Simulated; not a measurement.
All numbers below come from DFT, PBE, PAW with the program's default frozen-core files, scalar-relativistic.

Fixed geometries (conventional cell, sites, source; prototypes and MP cells may be hypothetical) and settings:

Na3N: Pm-3m, a = 4.72 Å, b = 4.72 Å, c = 4.72 Å, α = 90.00°, β = 90.00°, γ = 90.00°; Na 3d (0.500 0.000 0.000), N 1a (0.000 0.000 0.000); COD 4308277, measured; 7×7×7 k mesh, smearing 0.02 eV, no spin
BaN2: C2/c, a = 7.17 Å, b = 4.40 Å, c = 7.24 Å, α = 90.00°, β = 104.88°, γ = 90.00°; Ba 4e (0.500 0.700 0.250), N 8f (0.297 0.146 0.045); COD 4327589, measured; 7×7×4 k mesh, smearing 0.03 eV, no spin
Cu3N: Pm-3m, a = 3.81 Å, b = 3.81 Å, c = 3.81 Å, α = 90.00°, β = 90.00°, γ = 90.00°; Cu 3d (0.500 0.000 0.000), N 1a (0.000 0.000 0.000); COD 1536894, reported; 10×10×10 k mesh, smearing 0.08 eV, no spin
TaN: P-6m2, a = 2.94 Å, b = 2.94 Å, c = 2.88 Å, α = 90.00°, β = 90.00°, γ = 120.00°; Ta 1b (0.000 0.000 0.500), N 1e (0.667 0.333 0.000); COD 1538016, reported; 12×12×10 k mesh, smearing 0.02 eV, no spin

The all-electron partner is LAPW in the same program with basis error targets of 0.25 to 1 meV/atom; PAW takes its default cutoffs.

No spin–orbit coupling, which matters for the heavy atoms here.

The table gives the pressure from PAW less that from all-electron LAPW at the same cell and mesh.

```csv
compound,ΔP,LAPW pressure
Na3N (Pm-3m),?,0.27 GPa
BaN2 (C2/c),+0.03 GPa,1.23 GPa
Cu3N (Pm-3m),+0.05 GPa,1.15 GPa
TaN (P-6m2),?,4.84 GPa
```

**Question.** Give the missing entry: row "TaN (P-6m2)", column "ΔP".

**Answer.** -0.16 GPa.

**Question.** Give the missing entry: row "Na3N (Pm-3m)", column "ΔP".

**Answer.** -0.02 GPa.

Time and hardware: 8 timed runs behind this (inputs of 2 to 6 atoms) took 18 s to 8.8 min of wall time each (median 32 s), on 1 to 2 threads (processor not recorded). The program was a development build.
